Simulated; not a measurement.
The system is LiFeAs.

```xyz
3
Lattice="-1.5099 1.5099 4.0037 1.5099 -1.5099 4.0037 1.5099 1.5099 -4.0037" Properties=species:S:1:pos:R:3 pbc="T T T"
As    0.0000    0.0000    6.8753
Fe    0.0000    0.0000    1.7015
Li    0.0000    0.0000    4.2806
```

Measurements of this composition are mostly on another form, of space group No. 129.

Alike in all runs: program unnamed; functional PBE; potentials or basis built-in PAW; cutoff 420 eV (not typed: the program's choice for these potentials); k mesh 10 × 10 × 10; occupations fermi-dirac, width 0.05 eV.

Only the start or the spin constraint differs. Which run ends lowest in energy?
A. collinear spin, program default start; fixed moment 0
B. collinear spin, ferromagnetic start of up to 0.8 μB; fixed moment 0.8
C. collinear spin, ferromagnetic start of up to 3.8 μB; fixed moment 3.8
D. collinear spin, ferromagnetic start of up to 3 μB; fixed moment 3
E. collinear spin, ferromagnetic start of up to 2.2 μB; fixed moment 2.2
F. collinear spin, ferromagnetic start of up to 1.5 μB; fixed moment 1.5

A.

```csv
start,free energy over the lowest (meV/atom),net moment (μB),site or absolute moments (μB),gap
"collinear spin, ferromagnetic start of up to 6 μB; fixed moment 6",1939.6,6.00,As +0.60; Fe +3.84; Li +0.31,-
"collinear spin, ferromagnetic start of up to 3 μB; fixed moment 3",293.6,3.00,As +0.10; Fe +2.63; Li +0.04,-
"collinear spin, ferromagnetic start of up to 2.2 μB; fixed moment 2.2",118.0,2.20,As -0.01; Fe +2.20; Li -0.01,-
"collinear spin, ferromagnetic start of up to 1.5 μB; fixed moment 1.5",51.2,1.50,As -0.06; Fe +1.64; Li -0.03,-
"collinear spin, ferromagnetic start of up to 3.8 μB; fixed moment 3.8",581.8,3.80,As +0.22; Fe +2.98; Li +0.11,-
"collinear spin, program default start; fixed moment 0",0.0,0.00,-,-
"collinear spin, ferromagnetic start of up to 4.5 μB; fixed moment 4.5",920.2,4.50,As +0.33; Fe +3.27; Li +0.18,-
"collinear spin, ferromagnetic start of up to 0.8 μB; fixed moment 0.8",33.8,0.80,As -0.04; Fe +0.91; Li -0.02,-
```

All polarised runs hold their moment fixed, so the table maps the energy against it. A still lower state may exist.

Caveats: the total moment is fixed, so each spin has its own Fermi level; a cell with one magnetic atom can't hold antiferromagnetic order, which such compounds often take (some runs); forces of over 1 eV/Å show positions far from the minimum, so gaps and moduli don't describe the material at rest (some runs).

Timing: 8 timed runs behind this (PBE single point; inputs of 3 atoms) needed 6.5 to 18 s of wall time each (median 9.1 s), on 2 threads of Arm Neoverse V2. Launch command: `dft run input.yaml --threads 2 --pin off --max-ram 5632MiB --backend cpu --events-out ev --progress --plain --runs-dir out`. The hosts were shared, and the program was a development build.
